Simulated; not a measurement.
# Ti2AlC (P6_3/mmc): equation of state

Aim: energy against volume of Ti2AlC in PBEsol, for its equilibrium volume and stiffness.

Everything below comes from runs of the program. Logs are shortened: lines on timing, memory, paths and dates and some standing lists are left out, and cuts for length are marked.

## (1) Starting point

It takes space group P6_3/mmc (No. 194, hexagonal). The conventional cell has a = 3.057 Å, b = 3.057 Å, c = 13.686 Å, α = 90.00°, β = 90.00°, γ = 120.00°. Ti (site symmetry 3m) has 3 C at 2.11 Å as nearest neighbours. Around Al (site symmetry -6m2) lie 6 Ti at 2.88 Å and 6 Al at 3.06 Å. Around C (site symmetry -3m) lie 6 Ti at 2.11 Å.

The cell comes from a database or a generator and needn't be the stable form of this composition.

## (2) Single point, PBEsol, 13.02 Å³/atom (volume scaled by 0.94)

File input.yaml:

```yaml
crystal:
  lattice:
    - [2.9950339566, 0.0, 0.0]
    - [-1.4975169783, 2.5937754916, 0.0]
    - [0.0, 0.0, 13.4065960783]
  atoms:
    - { symbol: Ti, position: [0.3333333333, 0.6666666667, 0.41598689] }
    - { symbol: Ti, position: [0.6666666667, 0.3333333333, 0.91598689] }
    - { symbol: Ti, position: [0.6666666667, 0.3333333333, 0.58401311] }
    - { symbol: Ti, position: [0.3333333333, 0.6666666667, 0.08401311] }
    - { symbol: Al, position: [0.6666666667, 0.3333333333, 0.25] }
    - { symbol: Al, position: [0.3333333333, 0.6666666667, 0.75] }
    - { symbol: C, position: [0.0, 0.0, 0.5] }
    - { symbol: C, position: [0.0, 0.0, 0.0] }
hamiltonian:
  xc: pbesol
  pseudopotentials: { kind: paw }
kpoints:
  mp_grid: { grid: [10, 10, 2] }
scf:
  occupations: { method: fermi_dirac, width: 0.05 }
output:
  forces: true
  stress: true
  eigenvalues: true
  write_density: true
  write_potential: true
  elf: true
  volumetric_format: npy
```

Potentials or basis: built-in PAW.

On the command line:

```
dft run input.yaml --threads 4 --pin off --max-ram 11264MiB --backend cpu --events-out ev --progress --plain --runs-dir out
```

Output:

```text
Warning: RAYON_NUM_THREADS=4 ignored (pool sized by the plan → 4); use --threads N
Engine: dft, x86_64-unknown-linux-gnu
Pseudopotentials: kind: paw
Pseudopotential: Ti, paw, valence charge 12, recommended cutoff 420 eV (normal), Ti.paw
Pseudopotential: Al, paw, valence charge 3, recommended cutoff 420 eV (normal), Al.paw
Pseudopotential: C, paw, valence charge 4, recommended cutoff 420 eV (normal), C.paw
Functional definition: PBEsol
  exchange = pbesol_x
  correlation = pbesol_c
Crystal: 8 atoms, lattice volume = 104.148 Å³
Basis set: ecut = 420 eV, 1965 PW (Γ), exchange–correlation on 48×48×180 points (8 copies of the dense FFT grid, shifted against one another)
Bands: 39, of which v1, the nominal top of the filled ones, is band 31 counted from 1 (30 counted from 0)
Symmetry: 24 space group operations
Space group: P63/mmc (ITA 194), of the structure as read, at distance tolerance 4.7e-5 Å
k-points: 28 of 200
Non-local potential: Ti, projectors of the file, l = 0: 3, l = 1: 2, l = 2: 3, l = 3: 1
Non-local potential: Al, projectors of the file, l = 0: 2, l = 1: 2, l = 2: 1
Non-local potential: C, projectors of the file, l = 0: 2, l = 1: 2, l = 2: 1
PAW form: soft (Blöchl's): semilocal exchange-correlation on the pseudo side does not see the compensation charge
PAW frozen core: Ti, regenerated for the run's functional, and the local potential with it (the file was generated under x = pbe(κ = 0.804, μ = 0.2195149727645171), c = pbe(β = 0.06672455060314922))
PAW frozen core: Al, regenerated for the run's functional, and the local potential with it (the file was generated under x = pbe(κ = 0.804, μ = 0.2195149727645171), c = pbe(β = 0.06672455060314922))
PAW frozen core: C, regenerated for the run's functional, and the local potential with it (the file was generated under x = pbe(κ = 0.804, μ = 0.2195149727645171), c = pbe(β = 0.06672455060314922))
PAW one-centre angular grid: Ti, 590 points (default); XC on 64 Gauss nodes
PAW one-centre angular grid: Al, 110 points (default); XC on 64 Gauss nodes
PAW one-centre angular grid: C, 110 points (default); XC on 64 Gauss nodes
Initial density: superposition of atomic densities (neutral atoms: chi_scale 0, normalization atom), corrected by the library's trained network
Initial wavefunctions: pseudopotential atomic-orbital guess
Functional: x = pbesol(κ = 0.804, μ = 0.12345679012345678), c = pbesol(β = 0.046)
SCF iter   1: F=—  HF=-11444.072247 eV  |F-HF|=—  |Δ(HF+E_count)|=         —  Δρ=6.78e-3  dr2=4.51e-2  ethr=1.77e-3  ⟨swp⟩=5.9  Hψ=4500  notcnv=0  defer=3
preconditioner: auto → Kerker (q_TF=auto, 2.502 Å⁻¹)  [metal: Δε(μ)=0.066 eV  Ē_g=5.646 eV  σ=0.050 eV  W_gap=0.32  n_scr=28 (ndim 8)  ℏωp=19.9 eV  f_vac=0.000  D(μ)=2.59/eV (n_scr^D=8)]
SCF iter   2: F=—  HF=-11444.059828 eV  |F-HF|=—  |Δ(HF+E_count)|=   1.24e-2  Δρ=2.89e-3  dr2=9.08e-3  ethr=7.27e-5  ⟨swp⟩=2.9  Hψ=2152  notcnv=0  defer=43
SCF iter   3: F=—  HF=-11444.057144 eV  |F-HF|=—  |Δ(HF+E_count)|=   2.68e-3  Δρ=6.65e-4  dr2=5.38e-4  ethr=1.46e-5  ⟨swp⟩=2.0  Hψ=1441  notcnv=0  defer=43
SCF iter   4: F=—  HF=-11444.057005 eV  |F-HF|=—  |Δ(HF+E_count)|=   1.39e-4  Δρ=2.00e-4  dr2=7.32e-5  ethr=8.68e-7  ⟨swp⟩=2.0  Hψ=1416  notcnv=0  defer=43
SCF iter   5: F=—  HF=-11444.056988 eV  |F-HF|=—  |Δ(HF+E_count)|=   1.72e-5  Δρ=3.59e-5  dr2=3.88e-6  ethr=1.18e-7  ⟨swp⟩=2.0  Hψ=1386  notcnv=0  defer=43
SCF iter   6: F=-11444.056987 eV  HF=-11444.056987 eV  |F-HF|=7.49e-8  |Δ(HF+E_count)|=   6.07e-7  Δρ=8.96e-6  dr2=9.87e-8  ethr=1.61e-10  ⟨swp⟩=11.2  Hψ=7182  notcnv=0
SCF 1 converged in 6 iterations: F = -11444.056987 eV  dr2 = 9.87e-8
SCF converged after 6 iterations
Free energy (F): -11444.056987 eV
Harris-Foulkes:  -11444.056987 eV  (|F-HF|=7.49e-8)
Internal energy: -11444.035121 eV  (E = F + TS)
E sigma→0 (E₀):  -11444.046054 eV
Entropy (-TS):   -0.021866 eV (-2.733 meV/atom)
Fermi energy:    12.311972 eV
--- Per-component energies (eV) ---
  E_band       = -576.056235
  E_kinetic    = 1328.586887
  E_local      = -5414.641204  (includes V_loc(G=0)·N_el)
  E_nonlocal   = 106.929665
  E_hartree    = 2389.124494
  E_xc         = -569.688207
  E_vxc        = -674.520967  (∫ρ·V_xc dr)
  E_paw        = -5188.886029  (= ΣΔE_a)
  E_vpaw       = -700.664590  (= ΣTr[D̂ρ^β])
  E_aug_tail   = 0.000486  (compensation charges beyond the density's cutoff)
  E_ewald      = -4096.099230
  E_core_change = 0.638016  (= ΣΔE_core)
  E_smearing   = -0.021866  (= −TS)
  E_closure    = -0.000000  (closes the sum)
  Σ components = -11444.056987   (vs F -11444.056987, Δ=0.00e0)
--- Forces (eV/Å), atoms counted from 1 ---
  atom   1  Ti    -0.00000000     0.00000000    -0.26627802
  atom   2  Ti    -0.00000000    -0.00000000    -0.26627802
  atom   3  Ti     0.00000000    -0.00000000     0.26627802
  atom   4  Ti     0.00000000     0.00000000     0.26627802
  atom   5  Al     0.00000000    -0.00000000     0.00000000
  atom   6  Al    -0.00000000     0.00000000     0.00000000
  atom   7  C     -0.00000000     0.00000000    -0.00000000
  atom   8  C     -0.00000000    -0.00000000     0.00000000
  max |Σ_I F_I| component: 1.10e-16 eV/Å
--- Stress (GPa, compression-positive) ---
        7.560753       0.000000      -0.000000
        0.000000       7.560753       0.000000
       -0.000000       0.000000       8.374825
  P = ⅓ Tr σ = 7.8321 GPa (78.321 kbar)
--- Band table (eV; the first three rows and the last of 28) ---
  k-point 0: bands = ["-43.7924", "-43.7923", "-43.6985", "-43.6984", "-20.5065", "-20.5031", "-20.0253", "-20.0215", "-19.9202", "-19.9202", "-19.9202", "-19.9202", "-19.8609", "-19.8609", "-19.8609", "-19.8609", "1.0039", "1.1080", "4.1749", "4.7185", "6.7605", "7.6983", "9.9090", "9.9090", "9.9125", "9.9125", "10.0715", "10.9514", "12.6923", "13.0323", "13.2754", "13.2754", "13.2976", "13.2976", "14.2828", "14.2828", "14.3344", "14.3344", "15.1722"]
  k-point 1: bands = ["-43.7923", "-43.7923", "-43.6985", "-43.6985", "-20.5048", "-20.5048", "-20.0234", "-20.0234", "-19.9202", "-19.9202", "-19.9202", "-19.9202", "-19.8609", "-19.8609", "-19.8609", "-19.8609", "1.0541", "1.0541", "4.4186", "4.4186", "7.2245", "7.2245", "9.9108", "9.9108", "9.9108", "9.9108", "10.5214", "10.5214", "12.8871", "12.8871", "13.2864", "13.2864", "13.2864", "13.2864", "14.3079", "14.3079", "14.3079", "14.3079", "15.2078"]
  k-point 2: bands = ["-43.7842", "-43.7841", "-43.6944", "-43.6943", "-20.4938", "-20.4906", "-20.0450", "-20.0418", "-19.9505", "-19.9500", "-19.9366", "-19.9365", "-19.8986", "-19.8984", "-19.8648", "-19.8647", "1.1570", "1.2478", "4.3903", "4.8681", "7.0037", "7.8950", "9.3023", "9.6527", "9.9418", "9.9452", "10.5213", "10.9560", "12.6697", "12.9757", "12.9791", "13.1283", "13.4103", "13.4401", "13.8678", "14.1637", "14.2211", "14.2820", "15.2238"]
  k-point 27: bands = ["-43.6796", "-43.6796", "-43.6676", "-43.6676", "-20.3769", "-20.3769", "-20.3296", "-20.3296", "-20.2877", "-20.2877", "-20.1191", "-20.1191", "-20.0388", "-20.0388", "-20.0169", "-20.0169", "2.6784", "2.6784", "8.1701", "8.1701", "8.5371", "8.5371", "9.4110", "9.4110", "9.7642", "9.7642", "10.8358", "10.8358", "11.2881", "11.2881", "11.5897", "11.5897", "12.6860", "12.6860", "14.2439", "14.2439", "14.9202", "14.9202", "15.5135"]
```

rho_z.tsv:

```text
# z_ang	rho[e/angstrom^3]
# format = dft-planar-average/11
# lattice	2.995033957	0.000000000	0.000000000
# lattice	-1.497516978	2.593775492	0.000000000
# lattice	0.000000000	0.000000000	13.406596078
# sites	8
# site	22	0.000000000	1.729183661	5.576968208
# site	22	1.497516978	0.864591831	12.280266247
# site	22	1.497516978	0.864591831	7.829627870
# site	22	0.000000000	1.729183661	1.126329831
# site	13	1.497516978	0.864591831	3.351649020
# site	13	0.000000000	1.729183661	10.054947059
# site	6	0.000000000	0.000000000	6.703298039
# site	6	0.000000000	0.000000000	0.000000000
0.000000	6.107975e-1
0.148962	6.065116e-1
0.297924	6.031794e-1
0.446887	6.493365e-1
0.595849	8.064741e-1
0.744811	1.062650e0
[... 82 lines left out ...]
13.108672	6.031794e-1
13.257634	6.065116e-1
```

It took 3.1 s on 4 threads of Intel Xeon Platinum 8488C (Sapphire Rapids), shared host; peak memory 0.55 GiB.

What came out:

```
Free energy            : -11444.0570 eV
Pressure               : 7.8 GPa
Largest force          : 0.266 eV/Å
Band gap on the k mesh : none (metal or under the smearing width)
```

Caveat: the PAW data sets come from PBE, with cores solved anew for the run's functional, which leaves a small shift of forces and pressure.

## (3) Single point, PBEsol, 13.30 Å³/atom (volume scaled by 0.96)

Edit input.yaml of step 2 so:

```diff
@@ -2,5 +2,5 @@
   lattice:
-    - [2.9950339566, 0.0, 0.0]
-    - [-1.4975169783, 2.5937754916, 0.0]
-    - [0.0, 0.0, 13.4065960783]
+    - [3.0161264399, 0.0, 0.0]
+    - [-1.50806322, 2.612042118, 0.0]
+    - [0.0, 0.0, 13.5010118375]
   atoms:
```

Potentials or basis: built-in PAW.

On the command line:

```
dft run input.yaml --threads 4 --pin off --max-ram 11264MiB --backend cpu --events-out ev --progress --plain --runs-dir out
```

Wall time 3.2 s (4 threads of Intel Xeon Platinum 8488C (Sapphire Rapids), shared host); peak memory 0.56 GiB.

The run converged. Its results:

| Property | Result |
| --- | --- |
| Free energy | -11444.1366 eV |
| Pressure | 3.7 GPa |
| Largest force | 0.045 eV/Å |
| Band gap on the k mesh | none (metal or under the smearing width) |

Caveat: the PAW data sets come from PBE, with cores solved anew for the run's functional, which leaves a small shift of forces and pressure.

## (4) Single point, PBEsol, 13.57 Å³/atom (volume scaled by 0.98)

Edit input.yaml of step 3 so:

```diff
@@ -2,5 +2,5 @@
   lattice:
-    - [3.0161264399, 0.0, 0.0]
-    - [-1.50806322, 2.612042118, 0.0]
-    - [0.0, 0.0, 13.5010118375]
+    - [3.0369279693, 0.0, 0.0]
+    - [-1.5184639847, 2.6300567709, 0.0]
+    - [0.0, 0.0, 13.5941252063]
   atoms:
@@ -25,5 +25 @@
   eigenvalues: true
-  write_density: true
-  write_potential: true
-  elf: true
-  volumetric_format: npy
```

On the command line:

```
dft run input.yaml --threads 4 --pin off --max-ram 11264MiB --backend cpu --events-out ev --progress --plain --runs-dir out
```

Wall time 3 s (4 threads of Intel Xeon Platinum 8488C (Sapphire Rapids), shared host); peak memory 0.56 GiB.

The run converged. Its results:

```yaml
Free_energy: -11444.1624 eV
Pressure: 0.1 GPa
Largest_force: 0.161 eV/Å
Band_gap_on_the_k_mesh: none (metal or under the smearing width)
```

Caveat: the PAW data sets come from PBE, with cores solved anew for the run's functional, which leaves a small shift of forces and pressure.

## (5) Single point, PBEsol, 13.85 Å³/atom

Edit input.yaml of step 4 so:

```diff
@@ -2,5 +2,5 @@
   lattice:
-    - [3.0369279693, 0.0, 0.0]
-    - [-1.5184639847, 2.6300567709, 0.0]
-    - [0.0, 0.0, 13.5941252063]
+    - [3.0574483753, 0.0, 0.0]
+    - [-1.5287241877, 2.6478279638, 0.0]
+    - [0.0, 0.0, 13.68598019]
   atoms:
```

On the command line:

```
dft run input.yaml --threads 4 --pin off --max-ram 11264MiB --backend cpu --events-out ev --progress --plain --runs-dir out
```

Run time: 3 s. Hardware: 4 threads of Intel Xeon Platinum 8488C (Sapphire Rapids), shared host; peak memory 0.56 GiB.

The run converged. Its results:

| Quantity | Value |
| --- | --- |
| Free energy | -11444.1399 eV |
| Pressure | -3.3 GPa |
| Largest force | 0.351 eV/Å |
| Band gap on the k mesh | none (metal or under the smearing width) |

Caveat: the PAW data sets come from PBE, with cores solved anew for the run's functional, which leaves a small shift of forces and pressure.

## (6) Single point, PBEsol, 14.13 Å³/atom (volume scaled by 1.02)

Edit input.yaml of step 5 so:

```diff
@@ -2,5 +2,5 @@
   lattice:
-    - [3.0574483753, 0.0, 0.0]
-    - [-1.5287241877, 2.6478279638, 0.0]
-    - [0.0, 0.0, 13.68598019]
+    - [3.0776969679, 0.0, 0.0]
+    - [-1.538848484, 2.6653637594, 0.0]
+    - [0.0, 0.0, 13.7766184618]
   atoms:
@@ -25 +25,5 @@
   eigenvalues: true
+  write_density: true
+  write_potential: true
+  elf: true
+  volumetric_format: npy
```

Potentials or basis: built-in PAW.

On the command line:

```
dft run input.yaml --threads 4 --pin off --max-ram 11264MiB --backend cpu --events-out ev --progress --plain --runs-dir out
```

Run time: 3.6 s. Hardware: 4 threads of Intel Xeon Platinum 8488C (Sapphire Rapids), shared host; peak memory 0.57 GiB.

The run converged. Its results:

```yaml
Free_energy: -11444.0735 eV
Pressure: -6.3 GPa
Largest_force: 0.527 eV/Å
Band_gap_on_the_k_mesh: none (metal or under the smearing width)
```

Caveat: the PAW data sets come from PBE, with cores solved anew for the run's functional, which leaves a small shift of forces and pressure.

## (7) Single point, PBEsol, 14.40 Å³/atom (volume scaled by 1.04)

Edit input.yaml of step 6 so:

```diff
@@ -2,5 +2,5 @@
   lattice:
-    - [3.0776969679, 0.0, 0.0]
-    - [-1.538848484, 2.6653637594, 0.0]
-    - [0.0, 0.0, 13.7766184618]
+    - [3.0976825731, 0.0, 0.0]
+    - [-1.5488412866, 2.6826718012, 0.0]
+    - [0.0, 0.0, 13.86607953]
   atoms:
```

On the command line:

```
dft run input.yaml --threads 4 --pin off --max-ram 11264MiB --backend cpu --events-out ev --progress --plain --runs-dir out
```

It took 3.9 s on 4 threads of Intel Xeon Platinum 8488C (Sapphire Rapids), shared host; peak memory 0.58 GiB.

Results (log left out):

- Free energy: -11443.9678 eV
- Pressure: -9.0 GPa
- Largest force: 0.691 eV/Å
- Band gap on the k mesh: none (metal or under the smearing width)

Caveat: the PAW data sets come from PBE, with cores solved anew for the run's functional, which leaves a small shift of forces and pressure.

## (8) Single point, PBEsol, 14.68 Å³/atom (volume scaled by 1.06)

Edit input.yaml of step 7 so:

```diff
@@ -2,5 +2,5 @@
   lattice:
-    - [3.0976825731, 0.0, 0.0]
-    - [-1.5488412866, 2.6826718012, 0.0]
-    - [0.0, 0.0, 13.86607953]
+    - [3.1174135673, 0.0, 0.0]
+    - [-1.5587067837, 2.6997593435, 0.0]
+    - [0.0, 0.0, 13.9544008891]
   atoms:
@@ -25,5 +25 @@
   eigenvalues: true
-  write_density: true
-  write_potential: true
-  elf: true
-  volumetric_format: npy
```

On the command line:

```
dft run input.yaml --threads 4 --pin off --max-ram 11264MiB --backend cpu --events-out ev --progress --plain --runs-dir out
```

It took 3 s on 4 threads of Intel Xeon Platinum 8488C (Sapphire Rapids), shared host; peak memory 0.57 GiB.

Results (log left out):

* Free energy: -11443.8264 eV
* Pressure: -11.4 GPa
* Largest force: 0.843 eV/Å
* Band gap on the k mesh: none (metal or under the smearing width)

Caveat: the PAW data sets come from PBE, with cores solved anew for the run's functional, which leaves a small shift of forces and pressure.

## (9) Equation of state, PBEsol

Potentials or basis: built-in PAW.

This step only gathers the single runs of the series.

Results:

```
Equilibrium volume                        : 13.58 Å³/atom
Bulk modulus at fixed shape and positions : 171 GPa
Pressure derivative of the bulk modulus   : 4.1
```

Energy against volume, from the lowest point:
```csv
volume (Å³/atom),energy (meV/atom)
13.019,13.18
13.296,3.23
13.573,0.00
13.850,2.81
14.127,11.11
14.404,24.33
14.680,42.00
```

Caveat: the cell was scaled at fixed shape and fractional positions, which overstates the stiffness of a crystal with free parameters, most of all of layers and chains.
